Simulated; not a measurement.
# Clamped-ion strain scan in Sr2HN

These are results of DFT PBEsol, scalar-relativistic, plane waves, PAW, not measurements. Settings: plane waves to 420 eV, k-mesh 9×9×9 (Γ-centred), Gaussian smearing 0.05 eV. No spin polarisation. Energies are free energies at this smearing, counted from the undisturbed cell; pressure is positive in compression.

Reference structure (as given, not relaxed at this level; it stands at -1.8 GPa, and it needn't be the usual structure):

```
CELL_PARAMETERS angstrom
1.90675 1.10086 6.30226
-1.90675 1.10086 6.30226
0.00000 -2.20172 6.30226
ATOMIC_POSITIONS crystal
Sr 0.76126 0.76126 0.76126
Sr 0.23874 0.23874 0.23874
H 0.00000 0.00000 0.00000
N 0.50000 0.50000 0.50000
```

The cell is strained by ε times the Voigt pattern (0, 1, 0, 0, 0, 0) (xx, yy, zz, yz, xz, xy; engineering shear) with fractional coordinates fixed.

| ε | ΔE (meV/atom) |
| --- | --- |
| -0.1000 | 49.4 |
| -0.0500 | 5.2 |
| 0.0000 | 0.0 |
| 0.0250 | 9.8 |
| 0.0750 | 50.2 |
| 0.1000 | 79.4 |

Question: Predict the gap on the mesh (eV) at each point.

Answer:
| ε | gap on the mesh (eV) |
| --- | --- |
| -0.1000 | 1.70 |
| -0.0500 | 1.78 |
| 0.0000 | 1.84 |
| 0.0250 | 1.73 |
| 0.0750 | 1.49 |
| 0.1000 | 1.37 |

Cost: 6 of the runs behind this (PBEsol single point; inputs of 4 atoms) took 6.3 to 16 s of wall time each (median 13 s), on one thread (processor not recorded). Launch command: `dft run input.yaml --threads 1 --pin off --max-ram 1228MiB --backend cpu --events-out ev --progress --plain --runs-dir out`. The program was a development build.
